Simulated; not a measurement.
## Straining LiAg

Method: DFT PBE, scalar-relativistic, plane waves, PAW. (420 eV cutoff, 14×14×14 k-mesh, Gaussian smearing of 0.10 eV, no spin polarisation)

Starting point, cell and atoms relaxed:

```yaml
crystal:
  lattice:
    - [3.17955, 0.00000, 0.00000]
    - [0.00000, 3.17955, 0.00000]
    - [0.00000, 0.00000, 3.17955]
  atoms:
    - { symbol: Li, position: [0.50000, 0.50000, 0.50000] }
    - { symbol: Ag, position: [0.00000, 0.00000, 0.00000] }
```

Deformation: all cell vectors scaled alike, the atoms relaxed, all within the symmetry that the strain leaves. Energies are extrapolated to zero smearing.

| strain (%) | ΔE (meV/atom) | a (Å) | b (Å) | c (Å) |
| --- | --- | --- | --- | --- |
| -4.5 | 43.9 | 3.036 | 3.036 | 3.036 |
| -3.0 | 18.3 | 3.084 | 3.084 | 3.084 |
| -1.5 | 4.3 | 3.132 | 3.132 | 3.132 |
| +0.0 | 0.0 | 3.180 | 3.180 | 3.180 |
| +1.5 | 4.0 | 3.227 | 3.227 | 3.227 |
| +3.0 | 15.2 | 3.275 | 3.275 | 3.275 |
| +4.5 | 32.3 | 3.323 | 3.323 | 3.323 |

(1) What stiffness (1/V) d²E/dε² at zero strain does a cubic fit over all points give?

Results:

(1) A cubic fit gives (1/V) d²E/dε² = 376 GPa at zero strain (nine times the bulk modulus at fixed shape).

Timing: 7 of the runs behind this (PBE single point; inputs of 2 atoms) took 2.9 to 3.2 s of wall time each (median 3.1 s), on one thread (processor not recorded). The program was a development build.
